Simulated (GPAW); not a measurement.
# ScF3 (Pm-3m) in GPAW: further runs, part 2 of 2

GPAW 26.7.0. The steps go on from the part before.

**5. Equation of state, SCAN+D4**

run.py

```python
from ase.calculators.mixing import SumCalculator
from ase.eos import EquationOfState
from ase.io import Trajectory, read
from ase.units import GPa
from dftd4.ase import DFTD4
from gpaw import GPAW, PW

atoms = read('ScF3.xyz')

traj = Trajectory('eos.traj', 'w')
volumes, energies = [], []
for x in [0.94, 0.96, 0.98, 1.0, 1.02, 1.04, 1.06]:
    a = atoms.copy()
    a.set_cell(atoms.cell * x**(1 / 3), scale_atoms=True)
    calc = GPAW(mode=PW(800),
                xc='MGGA_X_SCAN+MGGA_C_SCAN',
                kpts={'size': (6, 6, 6), 'gamma': True},
                occupations={'name': 'fermi-dirac', 'width': 0.05},
                nbands=30,
                convergence={'density': 1e-05, 'energy': 1e-05},
                maxiter=150,
                txt=f'eos-{x:.2f}.txt')
    a.calc = SumCalculator([calc, DFTD4(method='scan')])
    energies.append(a.get_potential_energy())
    volumes.append(a.get_volume())
    p = -a.get_stress()[:3].mean() / GPa
    calc.write(f'eos-{x:.2f}.gpw')
    traj.write(a)
    print(f'{x:.2f} {volumes[-1]:10.4f} A^3 {energies[-1]:14.6f} eV {p:9.3f} GPa', flush=True)

v0, e0, B = EquationOfState(volumes, energies, eos='birchmurnaghan').fit()
print(f'V0 = {v0:.4f} A^3, E0 = {e0:.6f} eV, B0 = {B / GPa:.2f} GPa')
```

ScF3.xyz

```xyz
4
Lattice="4.0124500000 0.0000000000 0.0000000000 0.0000000000 4.0124500000 0.0000000000 0.0000000000 0.0000000000 4.0124500000" Properties=species:S:1:pos:R:3 pbc="T T T"
Sc     0.0000000000      0.0000000000      0.0000000000
F      0.0000000000      0.0000000000      2.0062250000
F      0.0000000000      2.0062250000      0.0000000000
F      2.0062250000      0.0000000000      0.0000000000
```

Potentials or basis: GPAW PAW data sets (gpaw-data 1.2.1), pw.

Command:

```bash
> OMP_NUM_THREADS=1 python run.py
```

The program printed:

```text
__  _  _
 | _ |_)|_||  |
 |__||  | ||/\| - 26.7.0

Input parameters:
  mode=PW(ecut=800.0),
  convergence={'density': 1e-05, 'energy': 1e-05},
  kpts=MonkhorstPack(size=(6, 6, 6), gamma=True),
  maxiter=150,
  nbands=30,
  occupations=Occupations(name='fermi-dirac', width=0.05),
  xc=XC(name='MGGA_X_SCAN+MGGA_C_SCAN')

Diagonalizing LCAO Hamiltonian
Converting LCAO to pw mode
   .---------.
  /|         |
 * |         |
 | |         |
 | |         |
 F .---------.
 |F         /
 Sc---F----*

Atoms  # Å, Bohr magnetons
|   | symbol |        x |        y |        z |    initial magnetic moments |
|---|--------|----------|----------|----------|-----------------------------|
| 0 |     Sc | 0.000000 | 0.000000 | 0.000000 | ( 0.0000,  0.0000,  0.0000) |
| 1 |      F | 0.000000 | 0.000000 | 1.965270 | ( 0.0000,  0.0000,  0.0000) |
| 2 |      F | 0.000000 | 1.965270 | 0.000000 | ( 0.0000,  0.0000,  0.0000) |
| 3 |      F | 1.965270 | 0.000000 | 0.000000 | ( 0.0000,  0.0000,  0.0000) |

Unit cell  # Å
[... 204 lines left out ...]

Converged in 11 steps
Energy contributions relative to reference atoms: (reference = -28931.125476)

Energy contributions:
  Kinetic:          41.758372
  Coulomb:         -42.230969
  Zero:              0.184263
  External:          0.000000
  Xc:              -39.178922
  Entropy:           0.000000
  Spinorbit:         0.000000
  ----------------------------
  Free energy:     -39.467256
  Extrapolated:    -39.467256

dipole moment: (-34.076974, -34.076974, -34.076974)  # |e|*Ang

Fermi level: 1.411
Eigenvalues  # (at kpt = [0.000, 0.000, 0.000])
| band index |      eig [eV] | occ [0-2] |
|------------|---------------|-----------|
|          0 |       -49.704 |     2.000 |
|        ... |               |           |
|          8 |        -4.200 |     2.000 |
|          9 |        -4.200 |     2.000 |
|         10 |        -3.134 |     2.000 |
|         11 |        -3.134 |     2.000 |
|         12 |        -3.134 |     2.000 |
|         13 |        -3.019 |     2.000 |
[... 8 lines left out ...]
|         22 |        14.891 |     0.000 |
|         23 |        14.891 |     0.000 |
|        ... |               |           |
|         29 |        21.240 |     0.000 |

Gap: 7.466 eV
Transition (v -> c):
  (s=0, k=19, n=15, [0.50, 0.50, 0.50]) -> (s=0, k=0, n=16, [0.00, 0.00, 0.00])
Direct/indirect transitions are different
Direct gap: 7.997 eV
Transition at: (s=0, k=0, n=15, [0.00, 0.00, 0.00])

Stress tensor  # eV/Ang^3
|         x |         y |         z |
|-----------|-----------|-----------|
| -0.039107 |  0.000000 |  0.000000 |
|  0.000000 | -0.039107 |  0.000000 |
|  0.000000 |  0.000000 | -0.039107 |

# Writing to eos-0.94.gpw (mode='')
```

stdout:

```text
0.94    60.7235 A^3     -39.611195 eV     5.886 GPa
0.96    62.0155 A^3     -39.661897 eV     3.274 GPa
0.98    63.3075 A^3     -39.693171 eV     0.928 GPa
1.00    64.5995 A^3     -39.706027 eV    -1.176 GPa
1.02    65.8915 A^3     -39.701753 eV    -3.060 GPa
1.04    67.1834 A^3     -39.683866 eV    -4.752 GPa
1.06    68.4754 A^3     -39.651889 eV    -6.267 GPa
V0 = 64.9414 A^3, E0 = -39.706337 eV, B0 = 99.31 GPa
```

eos-0.98.txt:

```text
SCF iterations
|iter     | |      energy | eigst |  dens |
|---------|-|-------------|-------|-------|
|iter:   1| |  -55.704211 | +0.07 |       |
|iter:   2| |  -41.020926 | -0.91 | -0.99 |
|iter:   3| |  -42.515007 | +0.60 | -1.02 |
|iter:   4| |  -39.663375 | -0.15 | -0.96 |
|iter:   5| |  -39.558638 | -1.80 | -1.66 |
[... 51 lines left out ...]
  (s=0, k=19, n=15, [0.50, 0.50, 0.50]) -> (s=0, k=0, n=16, [0.00, 0.00, 0.00])
Direct/indirect transitions are different
Direct gap: 7.764 eV
Transition at: (s=0, k=0, n=15, [0.00, 0.00, 0.00])

Stress tensor  # eV/Ang^3
|         x |         y |         z |
|-----------|-----------|-----------|
| -0.007985 | -0.000000 |  0.000000 |
| -0.000000 | -0.007985 |  0.000000 |
|  0.000000 |  0.000000 | -0.007985 |

# Writing to eos-0.98.gpw (mode='')
```

What came out:

- Equilibrium volume: 16.24 Å³/atom (rough: see the caveat)
- Bulk modulus: 99 GPa (rough)

Energy against volume, from the lowest point:
| volume (Å³/atom) | energy (meV/atom) |
| --- | --- |
| 15.181 | 23.71 |
| 15.504 | 11.03 |
| 15.827 | 3.21 |
| 16.150 | 0.00 |
| 16.473 | 1.07 |
| 16.796 | 5.54 |
| 17.119 | 13.53 |

Caveat: the PAW data sets were made with another functional, which shifts forces and pressure a little.

**6. Summary**

| task | level | potentials or basis | cutoff (eV) | band path | band points | grid spacing | gap on the mesh (eV) | pressure (GPa) |
| --- | --- | --- | --- | --- | --- | --- | --- | --- |
| band structure | PBE | GPAW PAW data sets (gpaw-data 1.2.1), fd | - | GXMGRX,MR | 80 | 0.2 Å | 6.33 | - |
| band structure | SOGGA | PAW data sets generated in the run's folder for this functional, pw | 800 | GXMGRX,MR | 60 | - | 6.27 | -0.9 |
| band structure | RPBE | the program's PAW data sets (release 1.2.1) made for this functional, pw | 800 | GXMGRX,MR | 100 | - | 6.38 | 5.5 |
| equation of state | SCAN+D4 | GPAW PAW data sets (gpaw-data 1.2.1), pw | 800 | - | - | - | - | - |

Alike in all rows: no spin polarisation; cell as given; k mesh 6 × 6 × 6; smearing fermi-dirac 0.05 eV.

Caveats: the PAW data sets were made with another functional, which shifts forces and pressure a little (some runs).

Absolute energies hang on the potentials; compare differences alone.
